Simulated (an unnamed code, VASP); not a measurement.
# One calculation of HfS, two programs

```
Hf S
1.0
     3.45159    0.00000    0.00000
    -1.72579    2.98916    0.00000
     0.00000    0.00000    3.49649
Hf S
1 1
Direct
  0.00000 0.00000 0.00000
  0.66667 0.33333 0.50000
```

Change from the starting cell: volume scaled by 1.06.

Alike in both runs: task single point; functional PBE; k mesh 9 × 9 × 8; occupations fermi-dirac, width 0.05 eV; no spin polarisation.

|  | VASP | unnamed code |
| --- | --- | --- |
| version | VASP 6.6.1 | unnamed code |
| potentials or method | VASP PAW PBE potentials, release 64 (Hf_pv, S) | unnamed-code PAW |
| plane-wave cutoff (eV) | 520 | 420 |
| valence electrons in the cell | 16 | 32 |

The unnamed code gave:

- gap on the k mesh at the Fermi level (eV): none
- pressure (GPa): -6.0
- largest component of the traceless stress (GPa): 0.21

Task: What did VASP give for the same quantities?

Result: gap on the k mesh at the Fermi level (eV): none; pressure (GPa): -6.7; largest component of the traceless stress (GPa): 0.30.

A gap of «none» marks a metal or a gap that the smearing closes. With one functional, cell and mesh, what is left measures potentials, basis and numerics. The two sets of potentials don't hold the same shells in valence.

The runs have no spin-orbit coupling, so splittings on Hf are missing.

How long it took:

|  | VASP | unnamed code |
| --- | --- | --- |
| wall time | not given | 2.2 s |
| run on | 1 core | 2 threads |
| processor | AMD EPYC 9R45 (Zen 5) | AMD EPYC 7B13 (Zen 3) |
| launch command | `mpirun -np 1 vasp_std > vasp.out` | `dft run input.yaml --threads 2 --pin off --max-ram 5120MiB --backend cpu --events-out ev --progress --plain --runs-dir out` |

Each run was timed once on a shared host, so it is rough. A run may also have computed things that aren't shown. The unnamed code was a development build. These times show the scale of the cost.
